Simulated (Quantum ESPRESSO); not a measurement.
Runs of Quantum ESPRESSO 7.5 on GaP. The structure is hexagonal, space group P6_3mc (No. 186). The conventional cell has a = 3.842 Å, b = 3.842 Å, c = 6.333 Å, α = 90.00°, β = 90.00°, γ = 120.00°. Around Ga (site symmetry 3m) lie 4 P at 2.36 to 2.37 Å. P (site symmetry 3m) has 4 Ga at 2.36 to 2.37 Å as nearest neighbours. Measurements of this composition are mostly on another form, of space group No. 216.

```tsv
level	smearing	share of exact exchange	q mesh for exact exchange	cutoff for exact exchange	SCF threshold	gap on the mesh (eV)
PBE0	fixed	0.35	4 × 4 × 1	2394.6 eV	1e-07 Ry	(a)
PBE0	fixed	0.05	4 × 4 × 1	2394.6 eV	1e-07 Ry	1.61
PBE0	fixed	0.25	4 × 4 × 1	2394.6 eV	1e-07 Ry	(b)
PBE	fermi-dirac 0.05 eV	-	-	-	8e-10 Ry	1.35
PBE0	fixed	0.15	4 × 4 × 1	2394.6 eV	1e-07 Ry	2.15
```

Alike in all rows: task single point; potentials or basis SG15 PBE 1.2; no spin polarisation; cell as given; k mesh 4 × 4 × 1; cutoff (eV) 1197; the mesh is coarse, so values aren't converged.

Estimate the missing entries.

(a) 3.27; (b) 2.70.

Caveats: all runs use coarse meshes; an odd mesh through Γ misses points on the zone boundary, where band edges often lie; the mesh is coarse for exact exchange, which widens gaps (some runs).

A k mesh can miss the band edges, and the runs leave out spin-orbit coupling on Ga.

Wall time of the runs with 4 atoms in the input: PBE single point, 9 s; PBE0 single point (4 runs), 83 s to 2.3 min each. They ran on 2 MPI ranks of Arm Neoverse V2. This isn't a like-for-like benchmark. The hosts were shared with other jobs, which can slow a run.
